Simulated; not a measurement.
Crystal: LaSe.

```
La Se
1.0
     0.00000    3.03000    3.03000
     3.03000    0.00000    3.03000
     3.03000    3.03000    0.00000
La Se
1 1
Direct
  0.00000 0.00000 0.00000
  0.50000 0.50000 0.50000
```

* Program: an electronic-structure code
* Task: relaxation of cell and atoms
* Functional: revPBE
* Dispersion: D3(BJ)
* Potentials or basis: all-electron LAPW, scalar-relativistic
* Basis error allowed: 0.001 eV/atom
* k mesh: 8 × 8 × 8
* Occupations: fermi-dirac, width 0.05 eV
* Spin: no spin polarisation

At the start: volume 27.82 Å³/atom.

Question: How do energy, volume and symmetry change on relaxing?

Answer: Over 4 steps the energy falls by 4.0 meV/atom and the volume is 27.12 Å³/atom (-2.5 %); space group Fm-3m (No. 225, to 0.05 Å).

Step by step:
| step | energy change (eV) | largest force (eV/Å) | volume (Å³) |
| --- | --- | --- | --- |
| 1 | 0.0000 | 0.0000 | 55.64 |
| 2 | -0.0080 | 0.0000 | 54.32 |
| 3 | -0.0080 | 0.0000 | 54.25 |
| 4 | -0.0080 | 0.0000 | 54.25 |

Final structure:
```cif
data_structure
_symmetry_space_group_name_H-M 'P 1'
_symmetry_Int_Tables_number 1
_cell_length_a 4.2492
_cell_length_b 4.2492
_cell_length_c 4.2492
_cell_angle_alpha 60.000
_cell_angle_beta 60.000
_cell_angle_gamma 60.000
_cell_volume 54.25
loop_
_atom_site_label
_atom_site_type_symbol
_atom_site_fract_x
_atom_site_fract_y
_atom_site_fract_z
_atom_site_occupancy
La1 La 0.00000 0.00000 0.00000 1
Se1 Se 0.50000 0.50000 0.50000 1
```

Time and hardware: the revPBE+D3(BJ) cell relaxation behind this (2 atoms in its input) needed 15 s on 2 threads of Arm Neoverse V1, with a peak memory of 0.31 GiB. The command was `dft run input.yaml --threads 2 --pin off --max-ram 6144MiB --backend cpu --events-out ev --progress --plain --runs-dir out`. The host was shared with other jobs. The program was a development build.
